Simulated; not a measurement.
**Does Zn3CdS4 in P-43m form from CdS and ZnS?**

Plane-wave DFT with scalar-relativistic PAW potentials, cutoff 420 eV, Γ-centred meshes chosen by cell and gap, Gaussian smearing with energies taken to zero width. Every cell was relaxed (cell and atoms) in a run of its own, within the symmetry of its start. Functional: PBE.

The ternary relaxed to P-43m, 8 atoms in the computed cell, a = 5.563 Å; sites (symmetry × multiplicity) Zn -42.m × 3, Cd -43m × 1, S .3m × 4.

Total energies hold large constants for each element; a whole number of eV per atom of each element is taken off below, which cancels in a balanced reaction.

| compound | lowest structure computed | structures tried | V (Å³/atom) | gap on mesh (eV) | E (eV per formula unit, common shift removed) |
| --- | --- | --- | --- | --- | --- |
| Zn3CdS4 | P-43m | 3 | 21.52 | 1.68 | -6.9090 |
| CdS | P6_3mc | 8 | 26.05 | 1.11 | -1.8301 |
| ZnS | F-43m | 11 | 20.15 | 2.02 | -1.7344 |

Problem. Balance the reaction and work out its energy at 0 K.

Solution. The balance is CdS + 3 ZnS → Zn3CdS4. ΔE = 0.124 eV per formula unit, 15.6 meV/atom, and the volume changes by -0.5 %. This form of the ternary lies above these binaries, so at 0 K it is at best metastable, by at least this much: a few tens of meV per atom are within reach of entropy at synthesis temperatures (k_BT is 86 meV at 1000 K), though mixing entropy favours a disordered solid solution, not this ordered cell. Against the elements it is bound by 0.77 eV/atom, 49 times the size of this reaction energy: the binaries together are bound more strongly still, and stability is decided by the small difference. A lower form of a binary that wasn't tried would raise the value, and a lower form of the ternary would lower it.

Run times: 6 timed runs behind this (inputs of 2 to 32 atoms) took 4 to 25 s of wall time each (median 13 s), on 1 to 10 threads of various AMD EPYC, Arm Neoverse and Intel Xeon processors (where recorded). Launch command of the longest: `dft run input.yaml --threads 10 --pin off --max-ram 40960MiB --backend cpu --events-out ev --progress --plain --runs-dir out`. Some hosts were shared with other jobs. The program was a development build.
